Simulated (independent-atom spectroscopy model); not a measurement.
**H₈PtN₂Cl₆: microprobe k-ratios**

Material: H₈PtN₂Cl₆, density 2.938 g/cm³ (from a DFT-relaxed cell). k-ratios are calculated against notional pure-element standards by Monte Carlo with 8000 tracks; absorption is included, secondary fluorescence is not, and H to Be give no line. Absorption of lines under 1 keV comes from tables that are poor there, so their k-ratios are uncertain by tens of per cent; lines near an edge of the matrix are ill-defined too.

Input settings:

```yaml
task: "epma"
elements: ["H", "Pt", "N", "Cl"]
counts: [8, 1, 2, 6]
density: 2.938   # g/cm^3
beam_energy: 20.0   # keV
take_off_angle: 40   # deg
```

Beam 20 keV at normal incidence, take-off angle 40°.

| line | mass share (%) | k-ratio | k / mass fraction | escaping fraction | mean depth (nm) |
| --- | --- | --- | --- | --- | --- |
| Pt Mα | 43.9 | 0.409 | 0.93 | 0.76 | 910 |
| N Kα | 6.3 | 0.00872 | 0.14 | 0.05 | 980 |
| Cl Kα | 47.9 | 0.360 | 0.75 | 0.65 | 890 |

Run: 0.97 s of CPU time on 1 thread of Intel(R) Xeon(R) Processor @ 2.60GHz (shared host), peak memory 0.87 GiB. The time includes the standards where they had not yet been cached.
